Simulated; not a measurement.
# SbAs: a faulty run and its cure

Intended: SbAs, PBE, plane waves and PAW. The input:

```yaml
crystal:
  lattice:
    - [2.0327141219, 1.1735880455, 3.7165943]
    - [-2.0327141219, 1.1735880455, 3.7165943]
    - [0.0, -2.3471760909, 3.7165943]
  atoms:
    - { symbol: Sb, position: [0.22909841, 0.22909841, 0.22909841] }
    - { symbol: As, position: [0.77089959, 0.77089959, 0.77089959] }
basis:
  ecutwfc: 420
kpoints:
  mp_grid: { grid: [12, 12, 12] }
hamiltonian:
  xc: pbe
scf:
  occupations: { method: gaussian, width: 0.1 }
  max_iter: 12
  convergence: { dr2_threshold: "1e-19 eV" }
output:
  forces: true
  stress: true
  eigenvalues: true
```

Output, shortened (HF is the Harris–Foulkes energy, dr2 the density residual in eV):

```text
Pseudopotential: Sb, paw, valence charge 15, recommended cutoff 420 eV (normal)
Pseudopotential: As, paw, valence charge 15, recommended cutoff 420 eV (normal)
Crystal: 2 atoms, lattice volume = 53.197 Å³
Basis set: ecut = 420 eV, 1027 PW (Γ), exchange–correlation on 60×60×60 points (8 copies of the dense FFT grid, shifted against one another)
Bands: 19, of which v1, the nominal top of the filled ones, is band 15 counted from 1 (14 counted from 0)
Symmetry: 6 space group operations
Space group: R3m (ITA 160), of the structure as read, at distance tolerance 3.8e-5 Å
k-points: 189 of 1728 (time reversal used)
Initial density: superposition of atomic densities, corrected by the library's trained network
SCF iter   1: HF=-11340.639646 eV  Δρ=2.11e-3  dr2=3.35e-3
SCF iter   2: HF=-11340.638214 eV  Δρ=1.07e-3  dr2=7.56e-4
SCF iter   3: HF=-11340.638218 eV  Δρ=2.88e-4  dr2=5.32e-5
SCF iter   4: HF=-11340.638209 eV  Δρ=1.33e-4  dr2=1.35e-5
   ...
SCF iter  10: HF=-11340.638210 eV  Δρ=2.60e-7  dr2=5.81e-11
SCF iter  11: HF=-11340.638210 eV  Δρ=8.06e-8  dr2=5.22e-12
SCF iter  12: HF=-11340.638210 eV  Δρ=2.82e-8  dr2=5.92e-13
Error: did not converge after 12 iterations: dr2 = 5.92e-13 (threshold 1.00e-19), under the density mixer `msr1`, which `scf.mixing.algorithm: auto` chose by the deck's other keys (type `scf.mixing.algorithm: msr1` to keep it); raise `scf.max_iter`, which need not help a stalled SCF …
```

Question: Which fault does the input hold?
A. A total moment locked at a wrong value
B. An SCF threshold too tight for the iterations allowed
C. No empty bands beside a smearing
D. Two atoms' positions swapped
E. A functional's name that the program doesn't know

Answer: B. The residual can't fall so far within the iterations allowed. The cure is the default threshold.

Fix:

```diff
 scf:
-  max_iter: 12
-  convergence: { dr2_threshold: "1e-19 eV" }
```

With the mended input the run converges and gives a pressure of 1.19 GPa, no gap.

Of two timed runs behind this (inputs of 2 atoms; 1 unconverged or failed), the shorter lasted 9.3 s of wall time and the longer 9.7 s, on 2 threads (processor not recorded). The program was a development build.
